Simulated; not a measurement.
# Si: energy and pressure over a range of volumes

One table from this session's results is given with a row withheld; the runs are named, their logs left out.

Program: an electronic-structure code. Level of theory: DFT r²SCAN, scalar-relativistic. These are calculated values, not measurements.

### Starting point

The structure is tetragonal, space group I4_1/amd (No. 141). The conventional cell has a = 4.743 Å, b = 4.743 Å, c = 2.659 Å, α = 90.00°, β = 90.00°, γ = 90.00°. Si (site symmetry -4m2) is surrounded by 6 Si at 2.46 to 2.66 Å.

Coordinates:

```cif
data_structure
_symmetry_space_group_name_H-M 'P 1'
_symmetry_Int_Tables_number 1
_cell_length_a 3.6075
_cell_length_b 3.6075
_cell_length_c 3.6075
_cell_angle_alpha 97.803
_cell_angle_beta 97.803
_cell_angle_gamma 136.757
_cell_volume 29.90
loop_
_atom_site_label
_atom_site_type_symbol
_atom_site_fract_x
_atom_site_fract_y
_atom_site_fract_z
_atom_site_occupancy
Si1 Si 0.25000 0.75000 0.50000 1
Si2 Si 0.50000 0.50000 0.00000 1
```

Structure from a Materials Project entry, not relaxed further.

Atoms are numbered in the order of the input: Si1, Si2.

The first run:

Input file input.yaml:

```yaml
crystal:
  lattice:
    - [-2.3311717874, 2.3311717874, 1.3067311147]
    - [2.3311717874, -2.3311717874, 1.3067311147]
    - [2.3311717874, 2.3311717874, -1.3067311147]
  atoms:
    - { symbol: Si, position: [0.25, 0.75, 0.5] }
    - { symbol: Si, position: [0.5, 0.5, 0.0] }
kpoints:
  mp_grid: { grid: [16, 16, 16] }
scf:
  occupations: { method: fermi_dirac, width: 0.08 }
hamiltonian:
  xc: r2scan
  pseudopotentials: { kind: all_electron, lapw: { basis_error: 0.00025 } }
output:
  forces: true
  stress: true
  eigenvalues: true
```

Launch:

```console
> dft run input.yaml --threads 1 --pin off --max-ram 2048MiB --backend cpu --events-out ev --progress --plain --runs-dir out
```

Steps of the session up to this table: Volume × 0.95, LAPW; Volume × 0.95, PAW; Volume × 0.95, crystal datasets; Volume × 0.975, LAPW; Volume × 0.975, PAW; Volume × 1.025, LAPW; Volume × 1.025, PAW; Volume × 1.05, LAPW; Volume × 1.05, PAW; Volume × 1.05, crystal datasets.

One table of the session follows, with a row left open; its other results are not shown here.

```
          method  volume (Å³/atom)  pressure (GPa)
            LAPW            14.202            9.56
            LAPW            14.576            5.82
            LAPW            14.950            2.55
            LAPW            15.324               ?
            LAPW            15.697           -2.83
             PAW            14.202            9.57
             PAW            14.576            5.83
             PAW            14.950            2.55
             PAW            15.324           -0.33
             PAW            15.697           -2.84
crystal datasets            14.202            9.55
crystal datasets            14.950            2.54
crystal datasets            15.697           -2.83
```

**Question.** Estimate the row for LAPW, 15.324.

**Answer.** pressure (GPa): -0.32. In the column «pressure (GPa)» it lies between PAW, 15.324 (-0.33) and crystal datasets, 14.950 (2.54).

Caveats from the session: Shape and positions are held, so a fully relaxed modulus can be lower. Warnings in the runs' records: crystal datasets made.

Time and hardware: 13 timed runs behind this (inputs of 2 atoms) took 13 to 81 s of wall time each (median 27 s), on one thread of Intel Xeon Platinum 8259CL (Skylake/Cascade Lake). The hosts were shared with other jobs. The program was a development build.
